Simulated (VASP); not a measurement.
# MgSe (F-43m) in VASP: notebook

One crystal, MgSe, is run at these levels: PBE; tasks: single point.

Program: VASP 6.6.1. These are calculated values, not measurements. Logs are shortened: lines on timing, memory, paths and dates and some standing lists are left out, and cuts for length are marked.

**1. Starting point**

Symmetry: F-43m, No. 216, cubic system. Conventional cell: a = 5.938 Å, b = 5.938 Å, c = 5.938 Å, α = 90.00°, β = 90.00°, γ = 90.00°. Se (site symmetry -43m) is surrounded by 4 Mg at 2.57 Å. Around Mg (site symmetry -43m) lie 4 Se at 2.57 Å.

The cell comes from a database or a generator and needn't be the stable form of this composition.

**2. Single point, PBE**

Input file INCAR:

```
SYSTEM = MgSe
  PREC = Accurate
  ENCUT = 340
  EDIFF = 1E-6
  ISMEAR = 0
  SIGMA = 0.05
  LREAL = .False.
  LASPH = .True.
  NELM = 100
  ALGO = Normal
  ISIF = 2
  LWAVE = .False.
  LCHARG = .False.
  GGA = PE
  ADDGRID = .False.
```

Input file KPOINTS:

```
Automatic mesh
0
Gamma
  3 3 3
  0 0 0
```

Input file POSCAR:

```
MgSe
1.0
    0.0000000000      2.9689276942      2.9689276942
    2.9689276942      0.0000000000      2.9689276942
    2.9689276942      2.9689276942      0.0000000000
Se Mg
1 1
Direct
    0.7500000000      0.7500000000      0.7500000000
    0.0000000000      0.0000000000      0.0000000000
```

Potentials or basis: VASP PAW PBE potentials, release 64 (Se, Mg).

On the command line:

```bash
$ cat potpaw_PBE.64/Se/POTCAR potpaw_PBE.64/Mg/POTCAR > POTCAR
$ mpirun -np 1 vasp_std > vasp.out
```

OUTCAR:

```text
SYSTEM = MgSe
   PREC = Accurate
   ENCUT = 340
   EDIFF = 1E-6
   ISMEAR = 0
   LREAL = .False.
   LASPH = .True.
   NELM = 100
   ISIF = 2
   GGA = PE

 Found      4 irreducible k-points:

 Following reciprocal coordinates:
            Coordinates               Weight
  0.000000  0.000000  0.000000      1.000000
  0.333333  0.000000  0.000000      8.000000
  0.333333  0.333333  0.000000      6.000000
 -0.333333  0.333333  0.000000     12.000000
   k-points           NKPTS =      4   k-points in BZ     NKDIM =      4   number of bands    NBANDS=      8
   number of dos      NEDOS =    301   number of ions     NIONS =      2
   total plane-waves  NPLWV =  21952
   dimension x,y,z NGX =    28 NGY =   28 NGZ =   28
   dimension x,y,z NGXF=    56 NGYF=   56 NGZF=   56
   ions per type =               1   1
   NGX,Y,Z   is equivalent  to a cutoff of  11.09, 11.09, 11.09 a.u.
   NGXF,Y,Z  is equivalent  to a cutoff of  22.17, 22.17, 22.17 a.u.
 SYSTEM =  MgSe
   PREC   = accura    normal or accurate (medium, high low for compatibility)
   ISTART =      0    job   : 0-new  1-cont  2-samecut
   ICHARG =      2    charge: 1-file 2-atom 10-const
   ISPIN  =      1    spin polarized calculation?
   LNONCOLLINEAR =      F non collinear calculations
   LSORBIT =      F    spin-orbit coupling
   LASPH  =      T    aspherical Exc in radial PAW
   ENCUT  =  340.0 eV  24.99 Ry    5.00 a.u.   6.31  6.31  6.31*2*pi/ulx,y,z
   NELM   =    100;   NELMIN=  2; NELMDL= -5     # of ELM steps
   EDIFF  = 0.1E-05   stopping-criterion for ELM
   LREAL  =      F    real-space projection
   EDIFFG = 0.1E-04   stopping-criterion for IOM
   NSW    =      0    number of steps for IOM
   IBRION =     -1    ionic relax: 0-MD 1-quasi-New 2-CG
   NFREE  =      0    steps in history (QN), initial steepest desc. (CG)
   ISIF   =      2    stress and relaxation
   ISYM   =      2    0-nonsym 1-usesym 2-fastsym
   POTIM  = 0.5000    time-step for ionic-motion
   TEBEG  =    0.0;   TEEND  =   0.0 temperature during run
   PSTRESS=    0.0 pullay stress
   NELECT =       8.0000    total number of electrons
   NUPDOWN=      -1.0000    fix difference up-down
   EMIN   =  10.00;   EMAX   =-10.00  energy-range for DOS
   EFERMI =   0.00;   METHOD = LEGACY
   ISMEAR =     0;   SIGMA  =   0.05  broadening in eV -4-tet -1-fermi 0-gaus
   EFERMI_NEDOS =   21; number of points for ismear=-14 and -15
   IALGO  =     38    algorithm
   IMIX   =      4    mixing-type and parameters
     AMIX     =   0.40;   BMIX     =  1.00
     AMIX_MAG =   1.60;   BMIX_MAG =  1.00
  volume/ion in A,a.u.               =      26.17       176.60
  Fermi-wavevector in a.u.,A,eV,Ry     =   0.875310  1.654096 10.424342  0.766168
  Thomas-Fermi vector in A             =   1.994963
   LORBIT       =      0    0 simple, 1 ext, 2 COOP (PROOUT), +10 PAW based schemes
   GGA     = PE    functional components
   LHFCALC =     F    Hartree Fock is set to
   AEXX    =    0.0000 exact exchange contribution
   IVDW    =     0    specifies the selected vdW correction
   LEPSILON=     F    determine dielectric tensor
   LRPA    =     F    only Hartree local field effects (RPA)
 non-spin polarized calculation
 Gauss-broadening in eV      SIGMA  =   0.05
  energy-cutoff  :      340.00
  volume of cell :       52.34
 maximum number of plane-waves:       751
 NGX is ok and might be reduce to    28
   NGX = 13   NGY = 13   NGZ = 13

 number of electron       8.0000002 magnetization

 Free energy of the ion-electron system (eV)
  ---------------------------------------------------
  ext. energy  EPLUGINS =         0.00000000
  ---------------------------------------------------
  free energy    TOTEN  =        -7.39291865 eV

  energy without entropy =       -7.39291865  energy(sigma->0) =       -7.39291865

 E-fermi :   1.0395     XC(G=0):  -8.1705

 val. band max:        0.7594299384   @ k =   0.0000   0.0000   0.0000
 cond. band min:       3.3961341358   @ k =   0.0000   0.0000   0.0000
 fundamental gap:      2.6367041974
 Fermi energy:         1.0395188487

 k-point     1 :       0.0000    0.0000    0.0000
  band No.  band energies     occupation
      1     -10.8449      2.00000
      2       0.7594      2.00000
      3       0.7594      2.00000
      4       0.7594      2.00000
      5       3.3961      0.00000
      6       7.8432      0.00000
      7       7.8432      0.00000
      8       7.8432      0.00000

 k-point     2 :       0.3333    0.0000    0.0000
  band No.  band energies     occupation
      1     -10.4342      2.00000
      2      -1.8931      2.00000
      3       0.4725      2.00000
      4       0.4725      2.00000
      5       5.0277      0.00000
      6       7.9111      0.00000
      7       7.9111      0.00000
      8       8.4572      0.00000

 k-point     3 :       0.3333    0.3333    0.0000
  band No.  band energies     occupation
      1     -10.2991      2.00000
      2      -1.7156      2.00000
      3      -0.1265      2.00000
      4      -0.1265      2.00000
      5       4.8603      0.00000
      6       6.0004      0.00000
      7       9.4322      0.00000
      8      10.4192      0.00000

 k-point     4 :      -0.3333    0.3333    0.0000
  band No.  band energies     occupation
      1     -10.1345      2.00000
      2      -1.8302      2.00000
      3      -1.2992      2.00000
      4       0.0248      2.00000
      5       5.4409      0.00000
      6       7.6511      0.00000
      7       9.1657      0.00000
      8       9.5436      0.00000

------------------------ aborting loop because EDIFF is reached ----------------------------------------

  FORCE on cell =-STRESS in cart. coord.  units (eV):
  Direction    XX          YY          ZZ          XY          YZ          ZX
  --------------------------------------------------------------------------------------
  -------------------------------------------------------------------------------------
  Total        0.6095207      0.6095207      0.6095207      0.0000000      0.0000000     -0.0000000
  in kB       18.6582193     18.6582193     18.6582193      0.0000000      0.0000000     -0.0000000
  external PRESSURE =      18.6582193 kB  Pullay stress =       0.0000000 kB

 VOLUME and BASIS-vectors are now :
 -----------------------------------------------------------------------------
  energy-cutoff  :      340.00
  volume of cell :       52.34
      direct lattice vectors                 reciprocal lattice vectors
     0.000000000  2.968927694  2.968927694    -0.168410972  0.168410972  0.168410972
     2.968927694  0.000000000  2.968927694     0.168410972 -0.168410972  0.168410972
     2.968927694  2.968927694  0.000000000     0.168410972  0.168410972 -0.168410972

 POSITION                                       TOTAL-FORCE (eV/Angst)
 -----------------------------------------------------------------------------------
      4.45339      4.45339      4.45339         0.000000     -0.000000     -0.000000
      0.00000      0.00000      0.00000        -0.000000      0.000000      0.000000
 -----------------------------------------------------------------------------------
    total drift:                                0.000001      0.000001      0.000001

  FREE ENERGIE OF THE ION-ELECTRON SYSTEM (eV)
  ---------------------------------------------------
  free  energy   TOTEN  =        -7.3929186491 eV

  energy  without entropy=       -7.3929186491  energy(sigma->0) =       -7.39291865
```

Wall time 2.6 s (1 thread of Intel Xeon 6975P-C (Granite Rapids), shared host); peak memory 0.14 GiB.

The run converged, but some of its settings lie outside the range that counts as converged, so its numbers aren't taken as properties of the crystal.

What came out:

```
Free energy            : -7.3929 eV
Pressure               : 1.9 GPa
Band gap on the k mesh : 2.64 eV, direct
```

Caveat: the k mesh is coarse (spacing up to 0.61 Å⁻¹), so the values aren't converged.

**3. Single point, PBE**

INCAR is that of step 2.

KPOINTS is that of step 2.

Input file POSCAR:

```
MgSe
1.0
    0.0000000000      2.9689276942      2.9689276942
    2.9689276942      0.0000000000      2.9689276942
    2.9689276942      2.9689276942      0.0000000000
Se Mg
1 1
Direct
    0.7640400000      0.7256430000      0.7581020000
    0.0099630000     -0.0140250000     -0.0074410000
```

Potentials or basis: VASP PAW PBE potentials, release 64 (Se, Mg).

On the command line:

```bash
$ cat potpaw_PBE.64/Se/POTCAR potpaw_PBE.64/Mg/POTCAR > POTCAR
$ mpirun -np 1 vasp_std > vasp.out
```

Wall time 3.5 s (1 thread of Intel Xeon 6975P-C (Granite Rapids), shared host); peak memory 0.14 GiB.

These settings aren't checked as converged: the numbers below hold their error.

Results:

| Item | Value |
| --- | --- |
| Free energy | -7.3831 eV |
| Pressure | 1.9 GPa |
| Largest force | 0.309 eV/Å |
| Band gap on the k mesh | 2.55 eV, direct |

Caveat: the k mesh is coarse (spacing up to 0.61 Å⁻¹), so the values aren't converged.

**4. The reference run**

An earlier run on the cell as given: functional PBE; potentials or basis VASP PAW PBE potentials, release 64 (Se, Mg); cutoff 520 eV; k mesh 8 × 8 × 8; occupations fermi-dirac, width 0.05 eV; no spin polarisation.

* Pressure: 1.3 GPa
* Band gap on the k mesh: 2.66 eV, direct
